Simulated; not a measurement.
The system is YTl.

```xyz
2
Lattice="3.7510 0.0000 0.0000 0.0000 3.7510 0.0000 0.0000 0.0000 3.7510" Properties=species:S:1:pos:R:3 pbc="T T T"
Tl    0.0000    0.0000    0.0000
Y     1.8755    1.8755    1.8755
```

* Program: an electronic-structure code
* Task: single point
* Functional: PBE
* Potentials or basis: built-in PAW
* Cutoff: 420 eV (not typed: the program's choice for these potentials)
* k mesh: 7 × 7 × 7
* Occupations: fermi-dirac, width 0.05 eV
* Spin: no spin polarisation

On this cell: pressure 2.4 GPa; largest force zero by symmetry; band gap on the k mesh none (metal or under the smearing width).

The same run follows on a disturbed copy (atoms moved at random, drawn with an rms of 0.05 Å):

```
CELL_PARAMETERS angstrom
3.75100 0.00000 0.00000
0.00000 3.75100 0.00000
0.00000 0.00000 3.75100
ATOMIC_POSITIONS crystal
Tl 0.01095 0.99504 0.00768
Y 0.49402 0.50388 0.49435
```

What changes?

The energy (extrapolated to zero smearing) moves by +4.3 meV/atom; pressure 2.5 GPa; largest force 0.205 eV/Å; band gap on the k mesh none (metal or under the smearing width).

Forces on the atoms (eV/Å):
```
Tl  -0.149  0.078 -0.117
Y    0.149 -0.078  0.117
```

Stress tensor (GPa, compression positive):
```
 2.48 -0.06  0.10
-0.06  2.52 -0.05
 0.10 -0.05  2.50
```

Cost: of two timed runs behind this (PBE single point; inputs of 2 atoms), the shorter took 0.71 s of wall time and the longer 6.7 s, on 2 threads of Arm Neoverse V1. Launch command: `dft run input.yaml --threads 2 --pin off --max-ram 5120MiB --backend cpu --events-out ev --progress --plain --runs-dir out`. The hosts were shared, and the program was a development build.
